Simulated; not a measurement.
**MnRh: the effect of functional**

Crystal: MnRh.

```
Rh Mn
1.0
     3.00286    0.00000    0.00000
     0.00000    3.00286    0.00000
     0.00000    0.00000    3.00286
Rh Mn
1 1
Direct
  0.50000 0.50000 0.50000
  0.00000 0.00000 0.00000
```

The cell isn't the ideal one: volume scaled by 0.96.

Alike in all runs:

* Program: an electronic-structure code
* Task: single point
* Potentials or basis: all-electron LAPW, scalar-relativistic
* Basis error allowed: 0.001 eV/atom
* k mesh: 9 × 9 × 9
* Occupations: fermi-dirac, width 0.05 eV
* Spin: collinear spin, ferromagnetic start
* Starting moments: [0.6, 4.0] μB

| functional | cutoff | pressure (GPa) | moment (μB) |
| --- | --- | --- | --- |
| LDA | 285 eV (chosen from the basis error) | -10.0 | 4.01 |
| PBEsol | 285 eV (chosen from the basis error) | -3.1 | 4.04 |
| r2SCAN | 286 eV (chosen from the basis error) | ? | ? |

Q: What does the run with functional r2SCAN give?

A: Pressure 3.9 GPa; moment 4.10 μB.

Wall times with 2 atoms in the input: PBEsol single point, 13 s; LDA single point, 14 s; r2SCAN single point, 34 s. They ran on 2 threads of Intel Xeon Platinum 8375C (Ice Lake). Each time covers all that its run computed. The hosts were shared, so the times are rough. The program was a development build.
